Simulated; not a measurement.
Set up this calculation, as the native input.

| Item | Value |
| --- | --- |
| Task | relaxation of cell and atoms |
| Functional | PBE |
| Dispersion | D3(BJ) |
| Potentials or basis | built-in PAW |
| Cutoff | 420 eV (not typed: the program's choice for these potentials) |
| k mesh | 6 × 6 × 5 |
| Occupations | fermi-dirac, width 0.05 eV |
| Spin | no spin polarisation |

Crystal: SiO2.

```
Si O
1.0
     5.06052    0.00000    0.00000
    -2.53026    4.38254    0.00000
     0.00000    0.00000    5.54135
Si O
3 6
Direct
  0.50000 0.00000 0.00000
  0.50000 0.50000 0.66667
  0.00000 0.50000 0.33333
  0.20861 0.79139 0.16667
  0.20861 0.41721 0.50000
  0.41721 0.20861 0.83333
  0.79139 0.20861 0.16667
  0.79139 0.58279 0.50000
  0.58279 0.79139 0.83333
```

The cell comes from a database or a generator and needn't be the stable form of this composition.

One way to write it, as run:

input.yaml

```yaml
crystal:
  lattice:
    - [5.0605222284, 0.0, 0.0]
    - [-2.5302611142, 4.3825408062, 0.0]
    - [0.0, 0.0, 5.54135331]
  atoms:
    - { symbol: Si, position: [0.5, 0.0, 0.0] }
    - { symbol: Si, position: [0.5, 0.5, 0.6666666667] }
    - { symbol: Si, position: [0.0, 0.5, 0.3333333333] }
    - { symbol: O, position: [0.20860537, 0.79139463, 0.1666666667] }
    - { symbol: O, position: [0.20860537, 0.41721074, 0.5] }
    - { symbol: O, position: [0.41721074, 0.20860537, 0.8333333333] }
    - { symbol: O, position: [0.79139463, 0.20860537, 0.1666666667] }
    - { symbol: O, position: [0.79139463, 0.58278926, 0.5] }
    - { symbol: O, position: [0.58278926, 0.79139463, 0.8333333333] }
hamiltonian:
  xc: pbe
  pseudopotentials: { kind: paw }
  dispersion: d3bj
kpoints:
  mp_grid: { grid: [6, 6, 5] }
scf:
  occupations: { method: fermi_dirac, width: 0.05 }
output:
  forces: true
  stress: true
  eigenvalues: true
relax:
  f_tol: 0.01
  max_steps: 40
  cell: { stress_tol: 0.05 }
```

Potentials or basis: built-in PAW.

Command:

```console
$ dft run input.yaml --threads 4 --pin off --max-ram 11264MiB --backend cpu --events-out ev --progress --plain --runs-dir out
```

It gave:

* Relaxed volume: 13.83 Å³/atom
* Relaxed cell: a = 5.081 Å, b = 5.081 Å, c = 5.568 Å, α = 90.00°, β = 90.00°, γ = 120.00°
* Space group after relaxing (to 0.05 Å): P6_422 (No. 181)
* Energy gained by relaxing: 3.0 meV/atom
* Ionic steps: 7
* Pressure after relaxing: 0.0 GPa
* Band gap on the k mesh: 5.61 eV, indirect (least direct gap 5.78 eV)

Caveat: odd divisions of the mesh miss points on the zone boundary, where band edges often lie, so the gap on the mesh can be too wide; the plane-wave basis is chosen anew once the cell has moved, so the energies of steps on either side of that aren't comparable; the pressure holds a Pulay correction of +0.6 GPa for the finite cutoff.

It took 7.2 s on 4 threads of Intel(R) Xeon(R) 6975P-C (Granite Rapids), on a shared host, peak memory 0.5 GiB.
